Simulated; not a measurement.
RbLuS$_{2}$, DFT, PBEsol, PAW with the program's default frozen-core files, scalar-relativistic, run on 1 thread of Arm Neoverse V2 on a shared host.

The structure is an experimental refinement, used without relaxation. The listed cell was then made from it by scaling, straining or moving an atom.

Command: `dft run input.yaml --threads 1 --pin off --max-ram 4096MiB --backend cpu --events-out ev --progress --plain --runs-dir out`

```yaml
crystal:
  lattice:
    - [2.0393222585, 1.2001423809, 7.6284079997]
    - [-1.9516745431, 1.1801873969, 7.6084530157]
    - [0.0265423346, -2.2661397277, 7.6011489846]
  atoms:
    - { symbol: Rb, position: [0.0, 0.0, 0.0] }
    - { symbol: Lu, position: [0.5, 0.5, 0.5] }
    - { symbol: S, position: [0.2303, 0.2303, 0.2303] }
    - { symbol: S, position: [0.7697, 0.7697, 0.7697] }
kpoints:
  mp_grid: { grid: [9, 9, 9] }
scf:
  occupations: { method: fermi_dirac, width: 0.01 }
hamiltonian:
  xc: pbesol
  pseudopotentials: { kind: paw }
output:
  forces: true
  stress: true
  eigenvalues: true
  efg: { contact_densities: true }
```

**Question.** How large is the problem that the program sets up?

**Answer.** 365 irreducible k-points, 2049 plane waves at Γ, 28 bands.

**Question.** About how long does it take, and how much memory does it use?

**Answer.** 66 s of wall time for 8 SCF iterations, with a peak of 0.98 GiB. Times on shared machines scatter by tens of per cent.
